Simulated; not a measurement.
Gradients around a point defect in TlCl with hydrogen replacing Cl

Defect: hydrogen replacing Cl, neutral cell, 32 atoms; a supercell of TlCl (CsCl type, Pm-3m) built from an entry of the Crystallography Open Database (COD) (the entry's cell lengths or inner coordinates differ somewhat from later room-temperature determinations), with all atoms left at the host's positions.

```cif
data_structure
_symmetry_space_group_name_H-M 'P 1'
_symmetry_Int_Tables_number 1
_cell_length_a 10.8442
_cell_length_b 10.8442
_cell_length_c 10.8442
_cell_angle_alpha 60.000
_cell_angle_beta 60.000
_cell_angle_gamma 60.000
_cell_volume 901.73
loop_
_atom_site_label
_atom_site_type_symbol
_atom_site_fract_x
_atom_site_fract_y
_atom_site_fract_z
_atom_site_occupancy
Tl1 Tl 0.00000 0.00000 0.00000 1
Tl2 Tl 0.50000 0.00000 0.00000 1
Tl3 Tl 0.00000 0.50000 0.00000 1
Tl4 Tl 0.00000 0.00000 0.50000 1
Tl5 Tl 0.25000 0.25000 0.25000 1
Tl6 Tl 0.50000 0.50000 0.00000 1
Tl7 Tl 0.50000 0.00000 0.50000 1
Tl8 Tl 0.75000 0.25000 0.25000 1
Tl9 Tl 0.00000 0.50000 0.50000 1
Tl10 Tl 0.25000 0.75000 0.25000 1
Tl11 Tl 0.25000 0.25000 0.75000 1
Tl12 Tl 0.50000 0.50000 0.50000 1
Tl13 Tl 0.75000 0.75000 0.25000 1
Tl14 Tl 0.75000 0.25000 0.75000 1
Tl15 Tl 0.25000 0.75000 0.75000 1
Tl16 Tl 0.75000 0.75000 0.75000 1
H17 H 0.12500 0.12500 0.12500 1
Cl18 Cl 0.62500 0.12500 0.12500 1
Cl19 Cl 0.12500 0.62500 0.12500 1
Cl20 Cl 0.12500 0.12500 0.62500 1
Cl21 Cl 0.37500 0.37500 0.37500 1
Cl22 Cl 0.62500 0.62500 0.12500 1
Cl23 Cl 0.62500 0.12500 0.62500 1
Cl24 Cl 0.87500 0.37500 0.37500 1
Cl25 Cl 0.12500 0.62500 0.62500 1
Cl26 Cl 0.37500 0.87500 0.37500 1
Cl27 Cl 0.37500 0.37500 0.87500 1
Cl28 Cl 0.62500 0.62500 0.62500 1
Cl29 Cl 0.87500 0.87500 0.37500 1
Cl30 Cl 0.87500 0.37500 0.87500 1
Cl31 Cl 0.37500 0.87500 0.87500 1
Cl32 Cl 0.87500 0.87500 0.87500 1
```

Atoms are numbered from 1 in the order listed; like atoms form one site, named after its first atom.

The defect sits at fractional position (0.1250, 0.1250, 0.1250).

Computed with an electronic-structure code: DFT, PBE, plane waves and PAW, scalar-relativistic, 420 eV cutoff, Γ-centred 2×2×2 k-points, Fermi–Dirac smearing 0.01 eV.

C_Q = eQV_zz/h, which is 24.18 MHz for Q = 1 b and V_zz = 10²¹ V/m²; η = (V_xx − V_yy)/V_zz.

Moments used: Q(2H) = 2.858 mb; Q(35Cl) = -81.12 mb. A dash for C_Q marks nuclei without such a moment.

(1) List the sites by distance from the defect with their parameters.

Answers

(1) The run is not spin-polarised.

```
site  atoms alike  distance (Å)  V_zz (10²¹ V/m²)     η  C_Q (MHz)
   H            1          0.00              0.00     –          0
 Tl1            8          3.32             -0.63  0.00          –
Cl24            6          3.83              0.14  0.00     -0.271
Cl18            6          5.42              0.18  0.30     -0.347
 Tl6            8          6.36             -0.18  0.00          –
Cl21            2          6.64              0.00     –          0
Cl28            1          7.67              0.00     –          0
```

In the pure host every site is cubic and has no gradient, so all of these come from the defect and its images.

The impurity has 8 Tl at 3.32 Å.

The defect repeats with the cell of 32 atoms, so it feels its images. Cl18, Tl6, Cl21 and Cl28 lie about as near to a second image as to the first, so V_zz and η there (zeros too) aren't those beside a lone defect. Spin–orbit coupling is left out, which by the program's warning shifts gradients at and beside Tl by some per cent, and by up to a factor of two. The neighbours have not yet relaxed around the defect (largest force 0.19 eV/Å), so a real crystal will differ.

Timing: the run behind this (32 atoms in its input) took 17 s (wall time) on one thread of AMD EPYC 9R45 (Zen 5), with a peak memory of 1.4 GiB. Command: `dft run input.yaml --threads 1 --pin off --max-ram 3072MiB --backend cpu --events-out ev --progress --plain --runs-dir out`. The machine was shared, and the program was a development build.
